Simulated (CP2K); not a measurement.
CuO:

```
Cu O
1.0
     2.87950    0.00000    0.00000
     0.03907    2.87928    0.00000
     0.01750    0.01724    5.17634
Cu O
2 2
Direct
  0.00000 0.50000 0.00000
  0.50000 0.00000 0.50000
  0.99842 0.00167 0.74989
  0.00158 0.99833 0.25011
```

The cell comes from a database or a generator and needn't be the stable form of this composition.

| Property | Result |
| --- | --- |
| Program | CP2K 2026.2 |
| Task | relaxation of cell and atoms |
| Functional | PBE |
| Potentials or basis | POTENTIAL_UZH Cu GTH-PBE-q11, O GTH-PBE-q6; TZVP-MOLOPT-PBE-GTH basis |
| Density cutoff | 8163 eV |
| k mesh | 7 × 7 × 4 |
| Occupations | fermi-dirac, width 0.1 eV |
| Spin | no spin polarisation |

At the start: pressure 8.8 GPa; volume 10.73 Å³/atom.

**Question.** Where does the relaxation end?

**Answer.** Over 11 steps the energy falls by 17.3 meV/atom and the volume is 11.38 Å³/atom (+6.0 %); space group Cccm (No. 66, to 0.05 Å).

The path:
```tsv
step	energy change (eV)	largest force (eV/Å)	volume (Å³)
1	0.0000	0.0471	42.92
2	-0.0153	0.0425	43.21
3	-0.0678	0.0143	45.28
4	-0.0683	0.0109	45.47
5	-0.0684	0.0083	45.50
6	-0.0686	0.0043	45.57
7	-0.0688	0.0216	45.62
8	-0.0691	0.0390	45.61
9	-0.0693	0.0396	45.55
10	-0.0693	0.0281	45.50
11	-0.0693	0.0281	45.50
```

Final structure:
```yaml
crystal:
  lattice:
    - [2.96207, 0.00000, 0.00000]
    - [0.03365, 2.96231, 0.00000]
    - [0.01390, 0.01374, 5.18578]
  atoms:
    - { symbol: Cu, position: [0.00000, 0.50000, 0.00000] }
    - { symbol: Cu, position: [0.50000, 0.00000, 0.50000] }
    - { symbol: O, position: [0.99992, 0.00010, 0.74981] }
    - { symbol: O, position: [0.00008, 0.99991, 0.25019] }
```

Caveat: the basis of atomic orbitals isn't converged, which shifts pressures, moduli and gaps; the run has no spin polarisation.

Time and hardware: the PBE cell relaxation behind this (4 atoms in its input) took 15 min (wall time) on 2 MPI ranks of Arm Neoverse V1. Launch command: `OMP_NUM_THREADS=1 mpirun -n 2 cp2k.psmp -i cuo_vcrelax.inp -o cuo_vcrelax.out`. The host was shared with other jobs, which can slow a run.
